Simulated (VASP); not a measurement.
Here is a VASP 6.6.1 calculation.

POSCAR

```
Ba2NF
1.0
    4.1081960000      0.0000000000      0.0000000000
    0.0000000000      4.1081960000      0.0000000000
    0.0000000000      0.0000000000      5.5987570000
Ba F N
2 1 1
Direct
    0.5000000000      0.5000000000      0.5000000000
    0.0000000000      0.0000000000      0.0000000000
    0.5000000000      0.5000000000      0.0000000000
    0.0000000000      0.0000000000      0.5000000000
```

File INCAR.step1:

```
SYSTEM = Ba2NF
  PREC = Accurate
  ENCUT = 520
  EDIFF = 1E-5
  ISMEAR = -1
  SIGMA = 0.05
  LREAL = .FALSE.
  LASPH = .TRUE.
  NELM = 100
  ALGO = Normal
  ISIF = 2
  LWAVE = .TRUE.
  LCHARG = .FALSE.
  NBANDS = 24
  GGA = PE
```

INCAR.step2

```
SYSTEM = Ba2NF
  PREC = Accurate
  ENCUT = 520
  EDIFF = 1E-7
  ISMEAR = -1
  SIGMA = 0.05
  LREAL = .FALSE.
  LASPH = .TRUE.
  NELM = 100
  ALGO = Normal
  ISIF = 2
  LWAVE = .FALSE.
  LCHARG = .FALSE.
  GGA = PE
  LHFCALC = .TRUE.
  HFSCREEN = 0.2
  AEXX = 0.25
  PRECFOCK = Fast
  NBANDS = 24
  ISTART = 1
```

KPOINTS

```
regular mesh
0
G
  4 4 3
  0 0 0
```

Potentials or basis: VASP PAW PBE potentials, release 64 (Ba_sv, F, N).

Launch:

```console
$ cat potpaw_PBE.64/Ba_sv/POTCAR potpaw_PBE.64/F/POTCAR potpaw_PBE.64/N/POTCAR > POTCAR
$ cp INCAR.step1 INCAR
$ mpirun -np 1 vasp_std > vasp.out
$ cp INCAR.step2 INCAR
$ mpirun -np 1 vasp_std > vasp.out
```

What does it give for the pressure?

-0.7 GPa.

What does it give for the band gap on the k mesh?

0.15 eV, indirect (least direct gap 0.18 eV).

Stress tensor (GPa, compression positive):
```
-0.25  0.00  0.00
 0.00 -0.25  0.00
 0.00  0.00 -1.53
```

Caveat: the PAW data sets were made with another functional, which shifts forces and pressure a little; spin-orbit coupling is left out, which moves the levels of the heavy elements; an odd mesh through Γ misses points on the zone boundary, where band edges often lie.

Run time: the HSE(alpha single point behind this (4 atoms in its input) took 15 min of wall time on one MPI rank of Intel Xeon Platinum 8488C (Sapphire Rapids). The host was shared with other jobs.
